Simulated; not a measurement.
Crystal: MgSc.

```
CELL_PARAMETERS angstrom
3.59645 0.00000 0.00000
0.00000 3.59645 0.00000
0.00000 0.00000 3.59645
ATOMIC_POSITIONS crystal
Sc 0.50000 0.50000 0.50000
Mg 0.00000 0.00000 0.00000
```

The cell comes from a database or a generator and needn't be the stable form of this composition.

```yaml
Program: an electronic-structure code
Task: relaxation of cell and atoms
Functional: PBEsol
Potentials_or_basis: built-in PAW
Cutoff: "420 eV (not typed: the program's choice for these potentials)"
k_mesh: 7 × 7 × 7
Occupations: fermi-dirac, width 0.05 eV
Spin: no spin polarisation
```

At the start: volume 23.26 Å³/atom.

**Question.** Where does the relaxation end?

**Answer.** It ends after 4 steps and the volume is 22.58 Å³/atom (-2.9 %); space group Pm-3m (No. 221, to 0.05 Å).

Step by step:
```
step  energy change (eV)  largest force (eV/Å)  volume (Å³)
   1              0.0000                0.0000        46.52
   2             -0.0064                0.0000        45.00
   3             -0.0065                0.0000        45.15
   4             -0.0064                0.0000        45.15
```

Final structure:
```
Sc Mg
1.0
     3.56090    0.00000    0.00000
     0.00000    3.56090    0.00000
     0.00000    0.00000    3.56090
Sc Mg
1 1
Direct
  0.50000 0.50000 0.50000
  0.00000 0.00000 0.00000
```

Caveat: the plane-wave basis is chosen anew once the cell has moved, so the energies of steps on either side of that aren't comparable; the PAW data sets come from PBE, with cores solved anew for the run's functional, which leaves a small shift of forces and pressure.

Time and hardware: the PBEsol cell relaxation behind this (2 atoms in its input) needed 2.6 s on 2 threads of Arm Neoverse V1, with a peak memory of 0.3 GiB. Command: `dft run input.yaml --threads 2 --pin off --max-ram 5632MiB --backend cpu --events-out ev --progress --plain --runs-dir out`. The host was shared with other jobs. The program was a development build.
